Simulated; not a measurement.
**TiHg: pressure against volume**

TiHg, P4/mmm, a = 2.985 Å, c = 4.109 Å. The structure is a COD entry; whether it is the stable form wasn't checked. The program: r2SCAN, PAW, 500 eV, Γ-centred 14×14×10 mesh on 2 atoms, Gaussian smearing 0.10 eV; no spin polarisation. Shape and atoms are relaxed at each volume; pressure is positive in compression.

```
V (Å³/atom) P (GPa)
     16.107        ?
     16.656    14.13
     17.205     8.58
     17.754     3.91
     18.303    -0.01
     18.852    -3.30
     19.401    -6.05
     20.134    -9.04
```

Problem. Take V0 = 18.303 Å³/atom, count pressures from its P0 = -0.01 GPa, fit the third-order Birch–Murnaghan form to the other rows, and predict the missing pressure.

Solution. With the Eulerian strain f = ½[(V0/V)^(2/3) − 1] and y = (P − P0)/[3f(1 + 2f)^(5/2)], the form is the line y = B0 + 1.5 B0 (B0′ − 4) f. Rows (f, y): 0.03244, 124.2; 0.02105, 122.7; 0.01026, 121.0; -0.00975, 118.2; -0.01905, 116.5; -0.03079, 114.6. Means f = 0.0006933, y = 119.53; Σ(Δf)² = 0.003004, ΣΔfΔy = 0.4558; the slope is their ratio. y = 119.4 + 151.7 f GPa, so B0 = 119.4 GPa and B0′ = 4 + 2 × (151.7)/(3 × 119.4) = 4.85. At V = 16.107, f = 0.04447, y = 126.15 and P = 20.81 GPa. The run gave 20.75 GPa, so the fit is 0.06 GPa too high, a small miss on the scale of the series.

Spin–orbit coupling is left out, which can shift energies with elements as heavy as these.

Wall-clock times with 2 atoms in the input, where recorded: r2SCAN fixed-volume relaxation (7 runs), 41 to 60 s each; r2SCAN cell relaxation, 1.7 min. They ran on one thread of Arm Neoverse V1. The times give a sense of scale, and aren't a controlled comparison. The hosts were shared with other jobs. The program was a development build.
